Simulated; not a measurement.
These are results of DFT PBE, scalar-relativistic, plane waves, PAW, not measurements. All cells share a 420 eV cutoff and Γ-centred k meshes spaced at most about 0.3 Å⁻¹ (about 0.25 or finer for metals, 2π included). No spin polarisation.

These are static total energies at zero pressure.

Question: Order these relaxed structures of SiTe2 by energy, lowest first, with the energy over the lowest of them.
A.

```xyz
6
Lattice="-1.8662 1.8662 11.5809 1.8662 -1.8662 11.5809 1.8662 1.8662 -11.5809" Properties=species:S:1:pos:R:3 pbc="T T T"
Si    0.0000    0.0000    0.0000
Si    0.0000    1.8662    5.7905
Te    0.0000    0.0000    9.9906
Te    1.8662    0.0000    4.2001
Te    1.8662    0.0000    7.3808
Te    0.0000    0.0000   13.1713
```

B.

```xyz
3
Lattice="1.9528 1.1275 6.0385 -1.9528 1.1275 6.0385 0.0000 -2.2549 6.0385" Properties=species:S:1:pos:R:3 pbc="T T T"
Si    0.0000    0.0000    0.0249
Te    0.0000    0.0000   13.8238
Te    0.0000    0.0000   10.3047
```

C.

```xyz
3
Lattice="-1.8201 1.8201 5.6290 1.8201 -1.8201 5.6290 1.8201 1.8201 -5.6290" Properties=species:S:1:pos:R:3 pbc="T T T"
Si    0.0000    0.0000    0.0000
Te    0.0000    0.0000    7.2526
Te    0.0000    0.0000    4.0054
```

Answer: B (0 meV/atom), A (159 meV/atom), C (171 meV/atom). Forms: B 3R molybdenite type, R3m; A I4_1/amd; C I4/mmm. Counting Te atoms around Si (those within 1.25 times the shortest such distance or 1.15 times the sum of covalent radii; the shortest distance is added where it is long for a bond): B has Si 6; A has Si 8 from 3.1 Å; C has Si 8 from 3.0 Å. All come from invented guesses. The lowest form computed isn't among them: it has the cadmium iodide type, space group P-3m1 (No. 164), 30.4 Å³/atom, is reached from a Materials Project cell and lies 216 meV/atom below the best shown. Even the lowest of the cells shown lies +0.26 eV/atom against the elements.

The k mesh leaves some 4 meV/atom of noise in the energy of each metallic cell. Weakly bound directions are ill-defined at this level, which has no dispersion term (I4/mmm), and this can change margins and order among such cells. Spin–orbit coupling, which can matter for Te, is left out. Cells relaxed within their symmetry can be saddle points. Some types were kept out of the candidates beforehand, so the set may lack a known form.
